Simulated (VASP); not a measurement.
Cs2AgSbCl6:

```
CELL_PARAMETERS angstrom
0.00000 5.33200 5.33200
5.33200 0.00000 5.33200
5.33200 5.33200 0.00000
ATOMIC_POSITIONS crystal
Cs 0.25000 0.25000 0.25000
Cs 0.75000 0.75000 0.75000
Ag 0.50000 0.50000 0.50000
Sb 0.00000 0.00000 0.00000
Cl 0.75373 0.24627 0.24627
Cl 0.24627 0.75373 0.24627
Cl 0.24627 0.75373 0.75373
Cl 0.75373 0.24627 0.75373
Cl 0.24627 0.24627 0.75373
Cl 0.75373 0.75373 0.24627
```

| Quantity | Value |
| --- | --- |
| Program | VASP 6.6.1 |
| Task | relaxation of cell and atoms |
| Functional | LDA |
| Potentials or basis | VASP PAW LDA potentials, release 64 (Cs_sv, Ag, Sb, Cl) |
| Cutoff | 600 eV |
| k mesh | 6 × 6 × 6 |
| Occupations | gaussian, width 0.03 eV |
| Spin | no spin polarisation |

At the start: pressure -2.1 GPa; volume 30.32 Å³/atom.

Problem. How do energy, volume and symmetry change on relaxing?

Solution. Over 7 steps the energy falls by 21.9 meV/atom and the volume is 28.03 Å³/atom (-7.6 %); space group Fm-3m (No. 225, to 0.05 Å).

Step by step:
| step | energy change (eV) | largest force (eV/Å) | pressure (GPa) | volume (Å³) |
| --- | --- | --- | --- | --- |
| 1 | 0.0000 | 0.2803 | -2.09 | 303.18 |
| 2 | -0.1611 | 0.3849 | -0.36 | 286.19 |
| 3 | -0.1719 | 0.4142 | 0.36 | 280.72 |
| 4 | -0.2118 | 0.1565 | 0.25 | 279.48 |
| 5 | -0.2178 | 0.0101 | 0.22 | 278.77 |
| 6 | -0.2188 | 0.0001 | -0.06 | 280.67 |
| 7 | -0.2188 | 0.0022 | 0.00 | 280.25 |

Final structure:
```
Cs Ag Sb Cl
1.0
     0.00000    5.19404    5.19404
     5.19404    0.00000    5.19404
     5.19404    5.19404    0.00000
Cs Ag Sb Cl
2 1 1 6
Direct
  0.25000 0.25000 0.25000
  0.75000 0.75000 0.75000
  0.50000 0.50000 0.50000
  0.00000 0.00000 0.00000
  0.74836 0.25164 0.25164
  0.25164 0.74836 0.25164
  0.25164 0.74836 0.74836
  0.74836 0.25164 0.74836
  0.25164 0.25164 0.74836
  0.74836 0.74836 0.25164
```

The LDA cell relaxation behind this (10 atoms in its input) took 6.7 min on 2 MPI ranks of Intel Xeon 6975P-C (Granite Rapids). Launch command: `mpirun -np 2 vasp_std > vasp.out`. The host was shared with other jobs, which can slow a run.
